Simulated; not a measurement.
The system is NaBi.

```
Bi Na
1.0
     3.40520    0.00000    0.00000
     0.00000    3.40520    0.00000
     0.00000    0.00000    4.86714
Bi Na
1 1
Direct
  0.00000 0.00000 0.00000
  0.50000 0.50000 0.50000
```

The cell is a database's computed one.

```yaml
Program: an electronic-structure code
Task: relaxation of cell and atoms
Functional: PBE
Potentials_or_basis: all-electron LAPW, scalar-relativistic
Basis_error_allowed: 0.001 eV/atom
k_mesh: 8 × 8 × 6
Occupations: fermi-dirac, width 0.05 eV
Spin: no spin polarisation
```

At the start: volume 28.22 Å³/atom.

Problem. Where does the relaxation end?

Solution. Over 4 steps the energy falls by 2.1 meV/atom and the volume is 28.96 Å³/atom (+2.6 %); space group P4/mmm (No. 123, to 0.05 Å).

Step by step:
```csv
step,energy change (eV),largest force (eV/Å),volume (Å³)
1,0.0000,0.0000,56.44
2,-0.0041,0.0000,57.63
3,-0.0042,0.0000,57.93
4,-0.0042,0.0000,57.93
```

Final structure:
```yaml
crystal:
  lattice:
    - [3.44143, 0.00000, 0.00000]
    - [0.00000, 3.44143, 0.00000]
    - [0.00000, 0.00000, 4.89112]
  atoms:
    - { symbol: Bi, position: [0.00000, 0.00000, 0.00000] }
    - { symbol: Na, position: [0.50000, 0.50000, 0.50000] }
```

Time and hardware: the PBE cell relaxation behind this (2 atoms in its input) took 67 s (wall time) on one thread of Intel Xeon at 2.5 GHz (Skylake/Cascade Lake), with a peak memory of 0.39 GiB. The host was shared with other jobs. The program was a development build.
